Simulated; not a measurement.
# MnPt$_{3}$: how the energy converges with the cutoff

MnPt$_{3}$, Pm-3m, a = 3.897 Å. The structure is a COD entry; whether it is the stable form wasn't checked. The program: PBEsol, PAW, cutoff varied, Γ-centred 12×12×12 mesh on 4 atoms, Gaussian smearing 0.10 eV; collinear spin, largest moment 3.7 μB. Single points at one geometry, the cutoff alone changed; ΔE is the energy at zero smearing over the run at 850 eV (runs within 0.3 meV/atom of it are left out). The runs up to 380 eV lie under the cutoff recommended for these PAW datasets.

```tsv
cutoff (eV)	ΔE (meV/atom)
150	?
200	10413.61
250	1446.96
300	144.90
350	10.21
380	3.38
420	2.19
460	1.31
520	0.58
```

**Question.** Assume ΔE falls exponentially with the cutoff, fit y = ln ΔE against x, the cutoff in eV, to the other rows, and predict the missing value.

**Answer.** y = 9.251, 7.277, 4.976, 2.323, 1.218, 0.784, 0.270, -0.545. Means x = 360.0, y = 3.1942; Σ(Δx)² = 81000, ΣΔxΔy = -2591; the slope is their ratio. y = 14.71 − 0.03199 x, a factor of ten per 72 eV. At 150 eV this gives ΔE = 20160.89 meV/atom. The run gave 51420.62, a ratio of 0.39. Between neighbouring rows the decay runs from a factor of ten per 43 eV to one per 212 eV, so one exponential is only a rough guide.

Cost: 12 of the runs behind this (PBEsol single point; inputs of 4 atoms) took 30 s to 3.2 min of wall time each (median 58 s), on one thread of Arm Neoverse V1 or Intel Xeon at 2.5 GHz (Skylake/Cascade Lake). The hosts were shared with other jobs. The program was a development build.
